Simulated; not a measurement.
Where the states of KYS₂ lie

```
K Y S
1.0
     2.01080    1.16094    7.29467
    -2.01080    1.16094    7.29467
     0.00000   -2.32187    7.29467
K Y S
1 1 2
Direct
  0.00000 0.00000 0.00000
  0.50000 0.50000 0.50000
  0.23444 0.23444 0.23444
  0.76556 0.76556 0.76556
```

The structure is an experimental refinement, used without relaxation.

Theory: DFT, PBE, all-electron LAPW, scalar-relativistic.

Settings: a Γ-centred 9×9×9 k mesh, Fermi–Dirac smearing of 0.03 eV, basis error target 0.5 meV/atom, no spin polarisation.

Task: Which of the resolved shells contributes most in the top eV of the valence band?

Result: S 3p, with 93 % of all states there; Y 4d follows with 4 %.

Task: Where is the centre of the filled Y 4d states between -13 eV and the top of the filled states?

Result: -3.28 eV from the valence-band top.

Task: Tabulate the density of states.

Result: States per eV and cell, averaged over 0.4 eV, from -12.6 to 5.2 eV, with energies (bin centres) from the valence-band top; empty bins are left out. The partial columns, the largest 5 alone, are projections on Löwdin-orthogonalised atomic shells (those that the program's projection atoms carry: the occupied ones and, for some elements, an empty d or f shell; other empty shells have no column), summed over atoms of an element. Weights on diffuse s and p shells depend on that basis and aren't pure angular character.
```csv
E (eV),total,S 3p,Y 4d,K 3p,S 3s,K 4s
-12.5,14.38,0.09,0.05,13.74,0.37,0.05
-12.1,0.62,0.00,0.00,0.62,0.00,0.00
-11.3,0.17,0.00,0.00,0.01,0.11,0.02
-10.9,2.22,0.01,0.10,0.14,1.59,0.08
-10.5,7.58,0.01,0.62,0.34,6.27,0.11
-10.1,0.02,0.00,0.00,0.00,0.02,0.00
-2.9,0.94,0.63,0.16,0.00,0.01,0.02
-2.5,3.90,2.77,0.54,0.02,0.08,0.08
-2.1,4.64,3.69,0.59,0.03,0.03,0.13
-1.7,2.80,2.13,0.54,0.01,0.01,0.05
-1.3,7.93,6.26,1.42,0.03,0.05,0.03
-0.9,4.74,4.27,0.26,0.01,0.03,0.04
-0.5,4.17,3.87,0.16,0.01,0.01,0.03
-0.1,0.86,0.83,0.02,0.00,0.00,0.00
2.3,0.05,0.00,0.04,0.00,0.00,0.00
2.7,0.96,0.10,0.72,0.00,0.00,0.04
3.1,1.98,0.20,1.50,0.00,0.01,0.06
3.5,2.04,0.17,1.64,0.00,0.01,0.03
3.9,1.98,0.17,1.52,0.00,0.02,0.09
4.3,2.49,0.26,1.79,0.00,0.05,0.15
4.7,2.84,0.24,1.88,0.00,0.13,0.27
5.1,4.64,0.27,3.28,0.00,0.15,0.35
```

The run behind this (4 atoms in its input) took 82 s of wall time on one thread (processor not recorded). The program was a development build.
